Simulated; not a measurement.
Calculated gradients around a point defect for In2O3 with Pb replacing In

Defect: Pb replacing In, cell charge -1, 40 atoms; a supercell of In2O3 (corundum type, R-3c) built from a COD entry, with all atoms left at the host's positions.

Space group R3:H (No. 146); a = 10.9740, c = 14.5100 Å, γ = 120.00°.

| site | Wyckoff | site symmetry | x | y | z |
| --- | --- | --- | --- | --- | --- |
| Pb | 3a | 3. | 0.0000 | 0.0000 | 0.3573 |
| In2 | 9b | 1 | 0.1667 | 0.8333 | 0.6906 |
| In5 | 3a | 3. | 0.0000 | 0.0000 | 0.1427 |
| In6 | 9b | 1 | 0.1667 | 0.8333 | 0.4760 |
| In9 | 3a | 3. | 0.0000 | 0.0000 | 0.6427 |
| In10 | 9b | 1 | 0.8333 | 0.1667 | 0.3094 |
| In13 | 3a | 3. | 0.0000 | 0.0000 | 0.8573 |
| In14 | 9b | 1 | 0.8333 | 0.1667 | 0.5240 |
| O17 | 9b | 1 | 0.8157 | 0.9823 | 0.5833 |
| O18 | 9b | 1 | 0.3157 | 0.4823 | 0.5833 |
| O19 | 9b | 1 | 0.1490 | 0.1490 | 0.2500 |
| O20 | 9b | 1 | 0.3157 | 0.9823 | 0.5833 |
| O29 | 9b | 1 | 0.1843 | 0.0177 | 0.4167 |
| O30 | 9b | 1 | 0.6843 | 0.5177 | 0.4167 |
| O31 | 9b | 1 | 0.8510 | 0.8510 | 0.7500 |
| O32 | 9b | 1 | 0.6843 | 0.0177 | 0.4167 |

One atom of each set is listed; the run and its k-mesh use a cell of 40 atoms with edges of 7.97, 7.97, 7.97 Å.

All values are calculated (DFT, PBE, plane waves and PAW, scalar-relativistic, 420 eV cutoff, Γ-centred 3×3×3 k-points, Fermi–Dirac smearing 0.01 eV, cell charge -1), not measured.

V_zz is the principal component of the electric field gradient with the largest magnitude, η = (V_xx − V_yy)/V_zz and C_Q = eQV_zz/h.

Moments used: Q(17O) = -25.58 mb; Q(115In) = 772.0 mb. A dash for C_Q marks nuclei without such a moment.

The last gradient column comes from a run on the pure host: its own cell of 10 atoms at the same lattice, PBE, 6×6×6 k-points, atoms as given. Small differences can come from the two k-meshes. Its pressure is 8 GPa.

(1) List the sites by distance from the defect with their parameters.

Answers

(1) The run is not spin-polarised.

```csv
site,atoms alike,distance (Å),to the next image (Å),V_zz (10²¹ V/m²),η,C_Q (MHz),V_zz (η) in the pure host
Pb,1,0.00,7.97,11.98,0.00,–,In 4.85 (0.00)
O29,3,2.12,6.12,-4.52,0.62,2.79,-4.54 (0.54)
O19,3,2.26,5.97,-4.32,0.48,2.67,-4.54 (0.54)
In5,1,3.11,6.57,5.16,0.00,96.3,4.85 (0.00)
In10,3,3.24,6.38,4.92,0.08,91.9,4.85 (0.00)
In6,3,3.61,6.31,4.76,0.06,88.8,4.85 (0.00)
O32,3,3.67,5.34,-4.55,0.53,2.81,-4.54 (0.54)
O17,3,3.81,5.12,-4.55,0.52,2.81,-4.54 (0.54)
In14,3,3.99,3.99,4.91,0.05,91.7,4.85 (0.00)
In9,1,4.14,6.37,4.82,0.00,90.0,4.85 (0.00)
O20,3,4.15,4.84,-4.36,0.54,2.70,-4.54 (0.54)
O30,3,4.42,4.74,-4.37,0.56,2.70,-4.54 (0.54)
O18,3,5.12,5.70,-4.44,0.55,2.75,-4.54 (0.54)
In13,1,6.78,6.78,4.80,0.00,89.6,4.85 (0.00)
```

The nearest sites are listed, then the nearest (where missing) and the farthest of each element: 14 of 16 sites, with |V_zz| up to 4.83 on the others.

Against the pure host, among the host's own atoms, the gradient tensor moves most on In10 at 3.24 Å, by 0.42 along its most changed direction (V_zz from 4.85 to 4.92); on In13, the farthest listed (6.78 Å), it moves by 0.05.

The impurity has 6 O at 2.12–2.26 Å.

The defect repeats with the cell of 40 atoms, so it feels its images. In14, O30, O18 and In13 lie about as near to a second image as to the first, so V_zz and η there (zeros too) aren't those beside a lone defect. A uniform background compensates the cell's charge. Spin–orbit coupling is left out, which by the program's warning shifts gradients at and beside heavy atoms such as Pb by some per cent, and by up to a factor of two. The cell keeps the host's lattice, and with the defect in it the PBE pressure is 13 GPa (in a charged cell this depends on the convention for the mean potential). The neighbours have not yet relaxed around the defect (largest force 1.8 eV/Å), and relaxing can change the values around it severalfold.

Timing: of two timed runs behind this (inputs of 10 to 40 atoms), the shorter took 34 s of wall time and the longer 3.1 min, on one thread of Arm Neoverse N1 or Arm Neoverse V1. Launch command: `dft run input.yaml --threads 1 --pin off --max-ram 3072MiB --backend cpu --events-out ev --progress --plain --runs-dir out`. The machines were shared with other jobs. The program was a development build.
